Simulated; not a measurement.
## Sensitivity of the gradients in Sc2S3O12 to the input

This input was run with an electronic-structure code:

```yaml
crystal:
  lattice:
    - [4.3892192379, 2.5341169085, 7.5537857967]
    - [-4.3892192379, 2.5341169085, 7.5537857967]
    - [0.0, -5.068233817, 7.5537857967]
  atoms:
    - { symbol: Sc, position: [0.14411003, 0.14411003, 0.14411003] }
    - { symbol: Sc, position: [0.85588997, 0.85588997, 0.85588997] }
    - { symbol: Sc, position: [0.35588997, 0.35588997, 0.35588997] }
    - { symbol: Sc, position: [0.64411003, 0.64411003, 0.64411003] }
    - { symbol: S, position: [0.03654848, 0.46345152, 0.75] }
    - { symbol: S, position: [0.46345152, 0.75, 0.03654848] }
    - { symbol: S, position: [0.75, 0.03654848, 0.46345152] }
    - { symbol: S, position: [0.96345152, 0.53654848, 0.25] }
    - { symbol: S, position: [0.25, 0.96345152, 0.53654848] }
    - { symbol: S, position: [0.53654848, 0.25, 0.96345152] }
    - { symbol: O, position: [0.22769133, 0.99150135, 0.37426853] }
    - { symbol: O, position: [0.37426853, 0.22769133, 0.99150135] }
    - { symbol: O, position: [0.99150135, 0.37426853, 0.22769133] }
    - { symbol: O, position: [0.77230867, 0.00849865, 0.62573147] }
    - { symbol: O, position: [0.62573147, 0.77230867, 0.00849865] }
    - { symbol: O, position: [0.00849865, 0.62573147, 0.77230867] }
    - { symbol: O, position: [0.27230867, 0.12573147, 0.50849865] }
    - { symbol: O, position: [0.50849865, 0.27230867, 0.12573147] }
    - { symbol: O, position: [0.12573147, 0.50849865, 0.27230867] }
    - { symbol: O, position: [0.72769133, 0.87426853, 0.49150135] }
    - { symbol: O, position: [0.06369297, 0.29849848, 0.91382124] }
    - { symbol: O, position: [0.29849848, 0.91382124, 0.06369297] }
    - { symbol: O, position: [0.91382124, 0.06369297, 0.29849848] }
    - { symbol: O, position: [0.93630703, 0.70150152, 0.08617876] }
    - { symbol: O, position: [0.70150152, 0.08617876, 0.93630703] }
    - { symbol: O, position: [0.08617876, 0.93630703, 0.70150152] }
    - { symbol: O, position: [0.20150152, 0.43630703, 0.58617876] }
    - { symbol: O, position: [0.43630703, 0.58617876, 0.20150152] }
    - { symbol: O, position: [0.58617876, 0.20150152, 0.43630703] }
    - { symbol: O, position: [0.79849848, 0.56369297, 0.41382124] }
    - { symbol: O, position: [0.56369297, 0.41382124, 0.79849848] }
    - { symbol: O, position: [0.41382124, 0.79849848, 0.56369297] }
    - { symbol: O, position: [0.87426853, 0.49150135, 0.72769133] }
    - { symbol: O, position: [0.49150135, 0.72769133, 0.87426853] }
kpoints:
  mp_grid: { grid: [3, 3, 3] }
scf:
  occupations: { method: methfessel_paxton, width: 0.15 }
hamiltonian:
  xc: pbe
  pseudopotentials: { kind: paw }
output:
  forces: true
  stress: true
  populations: true
  efg:
    quadrupole_moments_barn: { Sc: -0.22, S: -0.0694, O: -0.02558 }
    contact_densities: true
```

It converged. Of its output the block on the nuclei alone is shown, without the SCF iterations, energies, forces and stress (one atom of each set):

```
--- PAW observables at the nuclei: V_zz in 10²¹ V/m², potentials from the cell's mean, atoms counted from 1 ---
  atom   1  Sc V_zz =    +0.415780   η = 0.0000   by run symmetry: allowed   C_q = -2.2118 MHz
            electrostatic potential = -2362.804226 V   contact ρ = 48558.130868 e/Å³
  atom   5  S  V_zz =    +0.902056   η = 0.1726   by run symmetry: allowed   C_q = -1.5137 MHz
            electrostatic potential = -1622.422705 V   contact ρ = 19752.633765 e/Å³
  atom  11  O  V_zz =   +13.500440   η = 0.0231   by run symmetry: allowed   C_q = -8.3503 MHz
            electrostatic potential = -617.953308 V   contact ρ = 2156.522479 e/Å³
  atom  21  O  V_zz =   +13.413658   η = 0.0368   by run symmetry: allowed   C_q = -8.2966 MHz
            electrostatic potential = -617.961367 V   contact ρ = 2156.564166 e/Å³
```

**Question.** Can these gradients be trusted, and how do they compare with a run on standard settings?

**Answer.** They agree with the standard run. Against the standard input the change is `scf.occupations.method`: fermi_dirac → methfessel_paxton; `scf.occupations.width`: 0.02 → 0.15. A site carries the number of its first atom; V_zz in 10²¹ V/m².

```json
{"site": "Sc", "V_zz standard": "0.42", "η standard": "0.00", "V_zz here": "0.42", "η here": "0.00"}
{"site": "S", "V_zz standard": "0.90", "η standard": "0.17", "V_zz here": "0.90", "η here": "0.17"}
{"site": "O11", "V_zz standard": "13.50", "η standard": "0.02", "V_zz here": "13.50", "η here": "0.02"}
{"site": "O21", "V_zz standard": "13.41", "η standard": "0.04", "V_zz here": "13.41", "η here": "0.04"}
```

All printed values agree. The gap of 4.5 eV is far wider than the smearing, so the levels stay full or empty whatever the smearing's form; with a small gap this would fail. SCF iterations: 8 and 8.

On the reference run: At this cell the PBE pressure is 5 GPa, so with PBE the cell would grow if it were relaxed. The entry's cell may itself be off. The largest force is 1.1 eV/Å, so the atoms aren't at the calculated equilibrium and relaxing them would move these values.

Of two timed runs behind this (inputs of 34 atoms), the shorter took 55 s of wall time and the longer 58 s, on one thread of Arm Neoverse V2. Launch command: `dft run input.yaml --threads 1 --pin off --max-ram 2560MiB --backend cpu --events-out ev --progress --plain --runs-dir out`. The hosts were shared, so the times are rough. The program was a development build.
